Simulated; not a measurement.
Calculated coordination and ¹¹³In quadrupole coupling for Na2In2GeSe6

Cell: a measured structure from the Crystallography Open Database (COD), its atoms then relaxed with PBE in this cell.

```
Na In Ge Se
1.0
     6.35350   -4.05785    0.00000
     6.35350    4.05785    0.00000
    -4.09102    0.00000   12.08640
Na In Ge Se
4 4 2 12
Direct
  0.18232 0.33633 0.49522
  0.33633 0.18232 0.99522
  0.35122 0.73598 0.32385
  0.73598 0.35122 0.82385
  0.84689 0.97810 0.48689
  0.97810 0.84689 0.98689
  0.64570 0.80550 0.68200
  0.80550 0.64570 0.18200
  0.19955 0.74306 0.74016
  0.74306 0.19955 0.24016
  0.05085 0.05810 0.68591
  0.05810 0.05085 0.18591
  0.78635 0.31529 0.43352
  0.31529 0.78635 0.93352
  0.05150 0.64683 0.36968
  0.64683 0.05150 0.86968
  0.51725 0.96918 0.50831
  0.96918 0.51725 0.00831
  0.47166 0.54807 0.64487
  0.54807 0.47166 0.14487
  0.01165 0.53846 0.69784
  0.53846 0.01165 0.19784
```

Atom numbers follow the list; atoms alike are taken as one site, whose name carries the number of the first.

The numbers come from a DFT calculation (PBE, plane waves and PAW, scalar-relativistic, 420 eV cutoff, Γ-centred 4×4×3 k-points, Fermi–Dirac smearing 0.02 eV).

Q(¹¹³In) = 761.0 mb.

Q: Order the In environments from the weakest to the strongest quadrupole coupling.
A. In5: 4 Se at 2.60–2.65 Å
B. In7: 4 Se at 2.59–2.65 Å

A: A (103 MHz, η = 0.20), B (121 MHz, η = 0.64).

Like point charges on the first shell alone (each adding as 1/d³) would give the same order.

Without spin–orbit coupling (the program notes it for In) the gradients can shift by some per cent, and by up to a factor of two, as the program warns.

Cost: the run behind this (22 atoms in its input) needed 2.4 min of wall time on 4 threads of AMD EPYC 9R45 (Zen 5). The command was `dft run input.yaml --threads 4 --pin off --max-ram 8192MiB --backend cpu --events-out ev --progress --plain --runs-dir out`. The host was shared, so the time is rough. The program was a development build.
